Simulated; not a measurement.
# Relaxing HfSiSe

Computed with an electronic-structure code, DFT PBEsol, scalar-relativistic, plane waves, PAW. Run with 420 eV cutoff, 10×10×4 k-mesh, Gaussian smearing of 0.10 eV, no spin polarisation.

What was changed: shear of c along a, cell held, atoms relaxed: +2.0 %.

Spin–orbit coupling is left out, which can shift energies with elements as heavy as these.

Command:

```bash
dft run input.yaml --threads 1 --pin off --max-ram 2560MiB --backend cpu --events-out ev --progress --plain --runs-dir out
```

Input:

```yaml
crystal:
  lattice:
    - [3.5727309642, 0.0, 0.0]
    - [0.0, 3.5727309642, 0.0]
    - [0.1654793756, 0.0, 8.2739687815]
  atoms:
    - { symbol: Hf, position: [0.0, 0.5, 0.2552188351] }
    - { symbol: Hf, position: [0.5, 0.0, 0.7447811649] }
    - { symbol: Si, position: [0.0, 0.0, 0.0] }
    - { symbol: Si, position: [0.5, 0.5, 0.0] }
    - { symbol: Se, position: [0.0, 0.5, 0.620875113] }
    - { symbol: Se, position: [0.5, 0.0, 0.379124887] }
basis:
  ecutwfc: 420
kpoints:
  mp_grid: { grid: [10, 10, 4] }
hamiltonian:
  xc: pbesol
scf:
  occupations: { method: gaussian, width: 0.1 }
output:
  forces: true
  stress: true
  eigenvalues: true
relax:
  adjacent_minimum: "off"
  f_tol: 0.008
  max_steps: 40
```

F is the free energy.

At step 2 the energy rises: a step can overshoot before the optimiser corrects it.

Steps:

```json
{"step": "1", "F − F(1) (eV)": "0.0000", "largest force component (eV/Å)": "0.068"}
{"step": "2", "F − F(1) (eV)": "0.0146", "largest force component (eV/Å)": "0.271"}
{"step": "3", "F − F(1) (eV)": "-0.0014", "largest force component (eV/Å)": "0.025"}
{"step": "4", "F − F(1) (eV)": "-0.0015", "largest force component (eV/Å)": "0.005"}
```

Relaxed structure:

```xyz
6
Lattice="3.5727 0.0000 0.0000 0.0000 3.5727 0.0000 0.1655 0.0000 8.2740" Properties=species:S:1:pos:R:3 pbc="T T T"
Hf    0.0324    1.7864    2.1114
Hf    1.9195    0.0000    6.1626
Si   -0.0034    0.0000    0.0001
Si    1.7898    1.7864   -0.0001
Se    0.1152    1.7864    5.1378
Se    1.8367    0.0000    3.1362
```

It takes space group P2_1/m (No. 11, monoclinic). The conventional cell has a = 3.573 Å, b = 3.573 Å, c = 8.276 Å, α = 90.00°, β = 91.15°, γ = 90.00°. Around Hf (site symmetry m) lie 5 Se at 2.71 to 3.03 Å and 4 Si at 2.75 to 2.78 Å. Around Si (site symmetry m) lie 4 Si at 2.52 to 2.53 Å and 4 Hf at 2.75 to 2.78 Å. Se (site symmetry m) is surrounded by 5 Hf at 2.71 to 3.03 Å.

The run converged. The run took 2 min on 1 thread of Intel(R) Xeon(R) 6975P-C (Granite Rapids) (shared host), peak memory 0.83 GiB.